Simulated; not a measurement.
Crystal: LuN.

```
Lu N
1.0
     0.00000    2.38300    2.38300
     2.38300    0.00000    2.38300
     2.38300    2.38300    0.00000
Lu N
1 1
Direct
  0.00000 0.00000 0.00000
  0.50000 0.50000 0.50000
```

Program: an electronic-structure code. Alike in all runs: potentials or basis built-in PAW; no spin polarisation; cell as given; k mesh 5 × 5 × 5; smearing fermi-dirac 0.05 eV; the mesh is coarse, so values aren't converged.

**Question.** Order these runs on this cell by their pressure, lowest first.
A. level HF; cutoff (eV) 420
B. level r2SCANh; cutoff (eV) 500
C. level HSEsol; cutoff (eV) 420; points for each segment of the path 4

**Answer.** C (-5.1 GPa), B (-2.5 GPa), A (12.5 GPa).

Caveats: all runs use coarse meshes; the PAW data sets come from PBE, with cores solved anew for the run's functional, which leaves a small shift of forces and pressure; the thresholds are loose for stress.

Time and hardware: 3 timed runs behind this (inputs of 2 atoms) needed 13 to 44 s of wall time each, on one NVIDIA H100 GPU, with 2 threads of AMD EPYC 7R13 (Zen 3). The hosts were shared with other jobs. The program was a development build.
